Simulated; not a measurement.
**A failed SCF run of V3Pt**

System: V3Pt, a measured crystal structure (space group Pm-3n); the cell holds 8 atoms. Source: COD entry 1523723; it may be a high-temperature, high-pressure or metastable form.

All numbers below come from a development build ahead of 0.2.0, DFT, PBE, PAW, plane waves, scalar-relativistic.

```yaml
crystal:
  lattice:
    - [4.808, 0.0, 0.0]
    - [0.0, 4.808, 0.0]
    - [0.0, 0.0, 4.808]
  atoms:
    - { symbol: Pt, position: [0.0, 0.0, 0.0] }
    - { symbol: Pt, position: [0.5, 0.5, 0.5] }
    - { symbol: V, position: [0.25, 0.0, 0.5], spin: 2.0 }
    - { symbol: V, position: [0.5, 0.75, 0.0], spin: 2.0 }
    - { symbol: V, position: [0.75, 0.0, 0.5], spin: 2.0 }
    - { symbol: V, position: [0.5, 0.25, 0.0], spin: 2.0 }
    - { symbol: V, position: [0.0, 0.5, 0.75], spin: 2.0 }
    - { symbol: V, position: [0.0, 0.5, 0.25], spin: 2.0 }
magnetization:
  spin_polarized: true
hamiltonian:
  xc: pbe
  pseudopotentials: { kind: paw }
basis:
  ecutwfc: 420
kpoints:
  mp_grid: { grid: [5, 5, 5] }
scf:
  occupations: { method: fermi_dirac, width: 0.1 }
  lower_state_search: "off"
  algorithm: density_mixing
  max_iter: 60
  mixing: { algorithm: anderson, ndim: 1, beta: 0.3, preconditioner: none }
output:
  forces: true
  stress: true
```

The starting density is a sum of atomic densities.

Only one magnetic start was run, with no search, so the state need not be the lowest.

The run was started with:
```sh
dft run input.yaml --threads 2 --pin off --max-ram 5120MiB --backend cpu --events-out ev --progress --plain --runs-dir out
```

Wall time and machine: 28 s on 2 threads of Intel(R) Xeon(R) 6975P-C (Granite Rapids) (shared host), peak memory 0.5 GiB.

```
iteration  Harris–Foulkes energy + 42544 (eV)  largest residual (eV)  M (μB)  absolute moment (μB)
        1                              0.3898               2.24e+02    4.73                  6.07
        2                            -16.5883               1.61e+02    3.79                  3.85
        3                             14.4860               6.43e+01    3.53                  4.29
        4                              9.0652               5.71e+01    2.99                  3.07
        5                             15.8524               4.25e+01    2.61                  3.07
        6                             12.5988               3.98e+01    2.36                  2.42
       12                             14.7332               2.86e+01    1.12                  1.15
       17                             16.8394               2.76e+01    0.51                  0.56
       22                             14.8848               2.77e+01    0.30                  0.31
       28                             14.8601               2.78e+01    0.14                  0.14
       33                             16.7993               2.79e+01    0.04                  0.04
       39                             16.8011               2.78e+01    0.01                  0.01
       44                             14.8619               2.78e+01    0.01                  0.01
       49                             16.8060               2.78e+01    0.00                  0.00
       55                             16.8123               2.77e+01    0.00                  0.00
       56                             14.8808               2.77e+01    0.00                  0.00
       57                             16.8169               2.77e+01    0.00                  0.00
       58                             14.8903               2.76e+01    0.00                  0.00
       59                             16.8193               2.78e+01    0.00                  0.00
       60                             14.8583               2.78e+01    0.00                  0.00
```

The run ends with: did not converge after 60 iterations: dr2 = 2.78e1 (threshold 1.00e-7), under the density mixer `anderson` [...]

**Question.** What is the cause, and what cures it?

**Answer.** The run falls into a cycle of 2 steps and the residual stays around 3e+01 eV: the energy estimate swings by 2 eV, as each step overshoots and the next one undoes it. The setting at fault is “linear mixing, β 0.3, no preconditioner”: with the default settings (MSR1 mixing, preconditioner Kerker) the same cell converges in 16 iterations, non-magnetic, no gap on the k-mesh. This is charge sloshing: the cell is metallic, its longest edge is 4.8 Å, and without a preconditioner the long-wavelength part of the density residual is amplified at each step. Changes that cure it: mixing history raised to 8 (22 iterations); Kerker preconditioner added (55 iterations); a switch to direct minimisation allowed after 20 iterations, with a limit of 60 (56 iterations). Makes the iteration stable but too slow for the limit: β lowered to 0.075 (not converged after 60 iterations).
